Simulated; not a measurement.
A plane-wave DFT run (scalar-relativistic PAW potentials unless the input names others): input and command.

```yaml
crystal:
  lattice:
    - [3.4439605021, 0.0, 0.0]
    - [-1.7219802511, 2.9825572845, 0.0]
    - [0.0, 0.0, 5.2595244377]
  atoms:
    - { symbol: Hf, position: [0.0, 0.0, 0.0] }
    - { symbol: S, position: [0.6666666667, 0.3333333333, 0.7173688038] }
    - { symbol: S, position: [0.3333333333, 0.6666666667, 0.2826311962] }
basis:
  ecutwfc: 420
kpoints:
  mp_grid: { grid: [12, 12, 8] }
hamiltonian:
  xc: pbe
  dispersion: d3bj
scf:
  occupations: { method: fermi_dirac, width: 0.15 }
  convergence: { dr2_threshold: 1.0e-14 }
  max_iter: 100
output:
  forces: true
  eigenvalues: true
  stress: true
```

```bash
dft run input.yaml --threads 1 --pin off --max-ram 3072MiB --backend cpu --events-out ev --progress --plain --runs-dir out
```

Abridged log:
```
Basis set: ecut = 420 eV, 1085 PW (Γ), exchange–correlation on 48×48×72 points (8 copies of the dense FFT grid, shifted against one another)
Bands: 23, of which v1, the nominal top of the filled ones, is band 19 counted from 1 (18 counted from 0)
Symmetry: 12 space group operations
k-points: 131 of 1152
SCF iter   1: F=—  HF=-17530.843579 eV  |F-HF|=—  |Δ(HF+E_count)|=         —  Δρ=2.13e-3  dr2=3.68e-3  ethr=1.77e-3  ⟨swp⟩=5.0  Hψ=12664  notcnv=0
SCF iter   2: F=—  HF=-17530.841809 eV  |F-HF|=—  |Δ(HF+E_count)|=   1.77e-3  Δρ=1.16e-3  dr2=7.00e-4  ethr=9.67e-6  ⟨swp⟩=2.6  Hψ=6153  notcnv=0
SCF iter   3: F=—  HF=-17530.842023 eV  |F-HF|=—  |Δ(HF+E_count)|=   2.13e-4  Δρ=3.79e-4  dr2=1.36e-4  ethr=1.84e-6  ⟨swp⟩=2.1  Hψ=4767  notcnv=0
SCF iter   4: F=—  HF=-17530.842019 eV  |F-HF|=—  |Δ(HF+E_count)|=   3.81e-6  Δρ=2.10e-4  dr2=3.40e-5  ethr=3.59e-7  ⟨swp⟩=2.0  Hψ=5449  notcnv=0
SCF iter   5: F=—  HF=-17530.842016 eV  |F-HF|=—  |Δ(HF+E_count)|=   3.15e-6  Δρ=7.33e-5  dr2=8.28e-6  ethr=8.95e-8  ⟨swp⟩=2.4  Hψ=5026  notcnv=0
SCF iter   6: F=—  HF=-17530.842023 eV  |F-HF|=—  |Δ(HF+E_count)|=   6.67e-6  Δρ=2.84e-5  dr2=1.25e-6  ethr=2.18e-8  ⟨swp⟩=2.0  Hψ=4762  notcnv=0
SCF iter   7: F=—  HF=-17530.842021 eV  |F-HF|=—  |Δ(HF+E_count)|=   1.09e-6  Δρ=9.69e-6  dr2=1.52e-7  ethr=3.30e-9  ⟨swp⟩=2.2  Hψ=4337  notcnv=0
SCF iter   8: F=—  HF=-17530.842021 eV  |F-HF|=—  |Δ(HF+E_count)|=   3.50e-8  Δρ=2.60e-6  dr2=3.69e-9  ethr=4.01e-10  ⟨swp⟩=2.9  Hψ=5247  notcnv=0
SCF iter   9: F=—  HF=-17530.842022 eV  |F-HF|=—  |Δ(HF+E_count)|=   4.08e-9  Δρ=6.07e-7  dr2=3.69e-10  ethr=9.72e-12  ⟨swp⟩=2.0  Hψ=5525  notcnv=0
SCF iter  10: F=—  HF=-17530.842022 eV  |F-HF|=—  |Δ(HF+E_count)|=  2.15e-10  Δρ=1.41e-7  dr2=1.34e-11  ethr=9.70e-13 (applied; sched 1.00e-12)  ⟨swp⟩=2.0  Hψ=4540  notcnv=0
SCF iter  11: F=—  HF=-17530.842022 eV  |F-HF|=—  |Δ(HF+E_count)|=  2.18e-11  Δρ=3.41e-8  dr2=8.94e-13  ethr=3.53e-14 (applied; sched 1.00e-12)  ⟨swp⟩=2.1  Hψ=4972  notcnv=0
SCF iter  12: F=—  HF=-17530.842022 eV  |F-HF|=—  |Δ(HF+E_count)|=  7.28e-12  Δρ=8.80e-9  dr2=4.91e-14  ethr=2.35e-15 (applied; sched 1.00e-12)  ⟨swp⟩=2.0  Hψ=4829  notcnv=0
SCF iter  13: F=-17530.842022 eV  HF=-17530.842022 eV  |F-HF|=3.64e-12  |Δ(HF+E_count)|=  3.64e-12  Δρ=2.12e-9  dr2=2.00e-15  ethr=1.00e-12  ⟨swp⟩=3.9  Hψ=8877  notcnv=0
SCF 1 converged in 13 iterations: F = -17530.842022 eV  dr2 = 2.00e-15
SCF converged after 13 iterations
Free energy (F): -17530.842022 eV
Harris-Foulkes:  -17530.842022 eV  (|F-HF|=3.64e-12)
Internal energy: -17530.822539 eV  (E = F + TS)
E sigma→0 (E₀):  -17530.832280 eV
Entropy (-TS):   -0.019483 eV (-6.494 meV/atom)
Fermi energy:    13.137628 eV
  E_disp       = -1.249624  (pairwise vdW)
--- Forces (eV/Å), atoms counted from 1 ---
  atom   1  Hf     0.00000000     0.00000000     0.00000000
  atom   2  S      0.00000000     0.00000000     0.00072906
  atom   3  S      0.00000000     0.00000000    -0.00072906
--- Stress (GPa, compression-positive) ---
       11.992405       0.000000       0.000000
        0.000000      11.992405       0.000000
        0.000000       0.000000      11.999660
  P = ⅓ Tr σ = 11.9948 GPa (119.948 kbar)
```

One setting here is needlessly strict: a threshold far tighter than needed (scf.convergence.dr2_threshold: not typed → 1e-14). It leaves the result as it was and can only cost iterations: the run converged in 13 SCF iterations with an energy at zero smearing within 0.01 meV/atom of the reference's, pressure 11.99 GPa, largest force 0.001 eV/Å, no gap on the mesh. A reference run on usual settings, whose relaxation ended at this geometry, converged, and the end of its own relaxation has pressure 11.99 GPa, largest force 0.001 eV/Å, no gap on the mesh (its cell was held, or driven to that pressure on purpose).

Time: 10 s on 1 thread of Intel(R) Xeon(R) Platinum 8259CL CPU @ 2.50GHz (Skylake/Cascade Lake) (shared host), peak memory 0.48 GiB.